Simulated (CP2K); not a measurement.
Runs of CP2K 2026.2 on NbC (Niobocarbide). It takes space group Fm-3m (No. 225, cubic). Conventional cell: a = 4.469 Å, b = 4.469 Å, c = 4.469 Å, α = 90.00°, β = 90.00°, γ = 90.00°. Nb (site symmetry m-3m) has 6 C at 2.23 Å as nearest neighbours. Around C (site symmetry m-3m) lie 6 Nb at 2.23 Å. 

| level | potentials or basis | smearing | EPS_DEFAULT | NGRIDS | points a segment of the path (NPOINTS) | bands added on the path | CUTOFF of the grids | gap on the mesh (eV) | pressure (GPa) |
| --- | --- | --- | --- | --- | --- | --- | --- | --- | --- |
| PBEsol | POTENTIAL_UZH Nb GTH-PBE-q13, C GTH-PBE-q4; TZVP-MOLOPT-PBE-GTH basis | fermi-dirac 0.01 eV | 1.0E-9 | 5 | 6 | 2 | 450 Ry | none | -0.4 |
| LDA | GTH_POTENTIALS Nb GTH-PADE-q13, C GTH-PADE-q4; TZVP-MOLOPT-PBE-GTH basis | fermi-dirac 0.01 eV | 1.0E-9 | 5 | 8 | 6 | 450 Ry | none | -7.2 |
| r2SCAN | POTENTIAL_UZH Nb GTH-SCAN-q13, C GTH-SCAN-q4; TZVP-MOLOPT-SCAN-GTH basis | fermi-dirac 0.05 eV | 1.0E-9 | 4 | 8 | 6 | 675 Ry | none | (a) |
| TB-mBJ | POTENTIAL_UZH Nb GTH-PBE-q13, C GTH-PBE-q4; TZVP-MOLOPT-PBE-GTH basis | fermi-dirac 0.05 eV | 1.0E-10 | 4 | 10 | 2 | 675 Ry | none | - |

Alike in all rows: task band structure; no spin polarisation; cell as given; k mesh 10 × 10 × 10.

Task: Fill in the values left out.

Result: (a) 5.2.

Caveats: the basis of atomic orbitals isn't converged, which shifts pressures, moduli and gaps; the potentials were made for another functional, which shifts forces and pressure (some runs); this is a model potential without an energy functional, so only levels have meaning (some runs).

A k mesh can miss the band edges, and the runs leave out spin-orbit coupling on Nb.

A gap of «none» marks a metal or a gap under the smearing width.

Runs at the PBE level aren't shown here.

Wall time of the runs with 2 atoms in the input: LDA band structure, 1.9 min; PBEsol band structure, 1.9 min; r2SCAN band structure, 3.5 min; TB-mBJ band structure, 18 min. They ran on 2 threads of Arm Neoverse N1. Launch command: `OMP_NUM_THREADS=2 cp2k.psmp -i nbc_bands.inp -o nbc_bands.out`. The times give a sense of scale, and aren't a controlled comparison. The hosts were shared with other jobs, which can slow a run.
